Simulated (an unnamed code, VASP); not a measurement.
**MgF2 in VASP and in the unnamed code**

```
Mg F
1.0
     5.01234    0.00000    0.00000
     0.00000    5.01234    0.00000
     0.00000    0.00000    5.01234
Mg F
4 8
Direct
  0.00000 0.50000 0.50000
  0.50000 0.50000 0.00000
  0.50000 0.00000 0.50000
  0.00000 0.00000 0.00000
  0.33993 0.16007 0.83993
  0.16007 0.83993 0.33993
  0.83993 0.33993 0.16007
  0.66007 0.66007 0.66007
  0.33993 0.33993 0.33993
  0.16007 0.66007 0.83993
  0.83993 0.16007 0.66007
  0.66007 0.83993 0.16007
```

The cell comes from a database or a generator and needn't be the stable form of this composition.

Alike in both runs: task single point; functional PBE; k mesh 4 × 4 × 4; occupations gaussian, width 0.1 eV; no spin polarisation.

```csv
,VASP,unnamed code
version,VASP 6.6.1,unnamed code
potentials or method,"VASP PAW PBE potentials, release 64 (Mg, F)","scalar-relativistic, plane waves, PAW"
plane-wave cutoff (eV),520,420
valence electrons in the cell,64,96
```

|  | VASP | unnamed code | unnamed code less VASP |
| --- | --- | --- | --- |
| gap on the k mesh at the Fermi level (eV) | 6.69 | 6.73 | +0.046 |
| least direct gap on the mesh (eV) | 6.69 | 6.73 | +0.046 |
| pressure (GPa) | -0.7 | 0.2 | +0.96 |

The functional is the same, so the differences come from potentials, cutoffs and numerics. The two sets of potentials don't hold the same shells in valence.

Run times:

- unnamed code: 0.49 s of wall time on 8 threads of an Intel Xeon 6975P-C (Granite Rapids), started by `dft run input.yaml --threads 8 --pin off --max-ram 22528MiB --backend cpu --events-out ev --progress --plain --runs-dir out`.

Each time is that of a single run on a host shared with other jobs, which can slow it. A run may also have computed things that aren't shown. The unnamed code was a development build.
